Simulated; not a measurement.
Write a Python script for the program's Python interface that makes a single point from an input typed as a dict of TiAgSe2, space group R3m. Level of theory: LDA, PAW, cutoff 490 eV, 7×7×7 k-points, cold smearing of 0.1 eV.

```
Ti Ag Se
1.0
     1.84585    1.06570    7.37479
    -1.84585    1.06570    7.37479
     0.00000   -2.13140    7.37479
Ti Ag Se
1 1 2
Direct
  0.00036 0.00036 0.00036
  0.15112 0.15112 0.15112
  0.26639 0.26639 0.26639
  0.73683 0.73683 0.73683
```

`tiagse2.py`:
```python
import dft
import numpy as np

config = {
    "crystal": {
        "lattice": [
            [1.845851, 1.065702, 7.374789],
            [-1.845851, 1.065702, 7.374789],
            [0.0, -2.131405, 7.374789],
        ],
        "atoms": [
            {"symbol": "Ti", "position": [0.000362, 0.000362, 0.000362]},
            {"symbol": "Ag", "position": [0.151116, 0.151116, 0.151116]},
            {"symbol": "Se", "position": [0.266395, 0.266395, 0.266395]},
            {"symbol": "Se", "position": [0.736827, 0.736827, 0.736827]},
        ],
    },
    "kpoints": {"mp_grid": {"grid": [7, 7, 7]}},
    "hamiltonian": {"xc": "lda"},
    "scf": {"occupations": {"method": "cold", "width": 0.1}},
    "basis": {"ecutwfc": "18 Ha"},
    "output": {"forces": True, "stress": True, "eigenvalues": True},
}

planned = dft.Session.from_dict(config).plan(threads=1, pin="off")
res = planned.execute()
data = res.report

print(f"free energy      {data['free_energy_ev']:.5f} eV")
print(f"per atom         {data['free_energy_ev'] / len(res.lattice.sites):.5f} eV")
print(f"SCF iterations   {data['n_iterations']}  (converged: {data['converged']})")

print("pressure by term (GPa)")
for term, tensor in data["stress_terms_gpa"].items():
    if np.any(tensor):
        print(f"  {term:28s} {np.trace(np.array(tensor)) / 3:12.3f}")
print(f"  {'total':28s} {np.trace(np.array(data['stress_gpa'])) / 3:12.3f}")

gap = None if "band_edges_ev" not in data else data["band_edges_ev"][1] - data["band_edges_ev"][0]
print("gap on the k mesh:", "withheld (metal, or smearing too wide to tell)" if gap is None else f"{gap:.3f} eV")
print("lowest empty less highest filled band, by band count:", round(data["gap_by_band_count_ev"], 3), "eV")
```

```console
$ python tiagse2.py
free energy      -20677.66824 eV
per atom         -5169.41706 eV
SCF iterations   7  (converged: True)
pressure by term (GPa)
  kinetic                          1271.912
  hartree                          2462.274
  ewald                           -4421.819
  local_pseudopotential            1477.097
  nonlocal_pseudopotential         -529.672
  augmentation                       -7.217
  nlcc                             -139.738
  xc                               -120.322
  augmentation_tail                   0.002
  scf_correction                      0.002
  pulay_correction                    0.012
  total                              -7.468
gap on the k mesh: withheld (metal, or smearing too wide to tell)
lowest empty less highest filled band, by band count: -1.082 eV
```

Notes:
- Total energies depend on the potentials; only differences at equal settings carry meaning.
- For a metal this k-point mesh is coarse: on a finer one energies can move by several to tens of meV an atom and pressures by half a GPa or more, differences at one mesh by less.
- A gap by band count of zero or less means overlapping bands, a metal, and at an odd count of electrons it is no gap at all.
- Pressure is positive in compression.
- At these settings the cell as given stands under about -7 GPa, so it isn't at this functional's equilibrium volume.
- This cell is a computed structure, which may not be the phase found in nature.
- Levels are Kohn-Sham eigenvalues on this mesh, without spin-orbit coupling.
- Timing: 14 s on 1 thread of Arm Neoverse V2, on a shared host, peak memory 0.49 GiB.

(Lines on the test bed's own set-up are left out of the output.)
